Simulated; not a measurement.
Runs of the program on MoPt. It takes space group P-6m2 (No. 187, hexagonal). Conventional cell: a = 2.821 Å, b = 2.821 Å, c = 4.527 Å, α = 90.00°, β = 90.00°, γ = 120.00°. Pt (site symmetry -6m2) has 6 Mo at 2.79 Å and 6 Pt at 2.82 Å as nearest neighbours. Mo (site symmetry -6m2) is surrounded by 6 Pt at 2.79 Å and 6 Mo at 2.82 Å. The cell comes from a database or a generator and needn't be the stable form of this composition.

```csv
task,level,potentials or basis,spin,k mesh,cutoff (eV),smearing,basis error allowed,pressure (GPa),V0 of scaled cells (Å³/atom),B0 (GPa)
equation of state,PBEsol,"all-electron LAPW, scalar-relativistic",off,11 × 11 × 6,-,fermi-dirac 0.05 eV,0.001 eV/atom,-,14.98,296
equation of state,LDA,"all-electron LAPW, scalar-relativistic",off,11 × 11 × 6,-,fermi-dirac 0.05 eV,0.001 eV/atom,-,(b),312
band structure,PBEsol,"all-electron LAPW, relativistic spinors","SOC, no magnetisation",8 × 8 × 4,260,fermi-dirac 0.05 eV,0.001 eV/atom,-10.9,-,-
band structure,PBEsol,"all-electron LAPW, scalar-relativistic",off,11 × 11 × 6,259,fermi-dirac 0.05 eV,0.001 eV/atom,-10.9,-,-
band structure,LDA,"all-electron LAPW, scalar-relativistic",off,11 × 11 × 6,259,fermi-dirac 0.05 eV,0.001 eV/atom,(a),-,-
equation of state,r2SCAN,"all-electron LAPW, scalar-relativistic",off,11 × 11 × 6,-,fermi-dirac 0.05 eV,0.001 eV/atom,-,15.23,286
single point,PBEsol,"all-electron LAPW, scalar-relativistic",off,11 × 11 × 6,259,gaussian 0.02 eV,0.001 eV/atom,-10.9,-,-
equation of state,PBEsol,"all-electron LAPW, scalar-relativistic",off,11 × 11 × 6,-,fermi-dirac 0.05 eV,0.0005 eV/atom,-,14.98,295
```

Alike in all rows: cell as given.

Task: Estimate the missing entries.

Result: (a) -15.7; (b) 14.73.

Caveats: the cell was scaled at fixed shape and fractional positions, which overstates the stiffness of a crystal with free parameters, most of all of layers and chains (some runs); the k mesh is thin for a metal, which can move the energy by tens of meV per atom (some runs).

Not every run made on this cell is shown here.

Wall-clock times with 2 atoms in the input: PBEsol band structure, 64 s; LDA band structure, 64 s; PBEsol single point, 90 s; PBEsol band structure with spin-orbit coupling, 4 min; PBEsol equation of state (2 runs), 5.8 to 11 min each; r2SCAN equation of state, 13 min; LDA equation of state, 13 min. They ran on one thread of various Arm Neoverse and Intel Xeon processors. Each time covers all that its run computed. The hosts were shared, and the program was a development build.
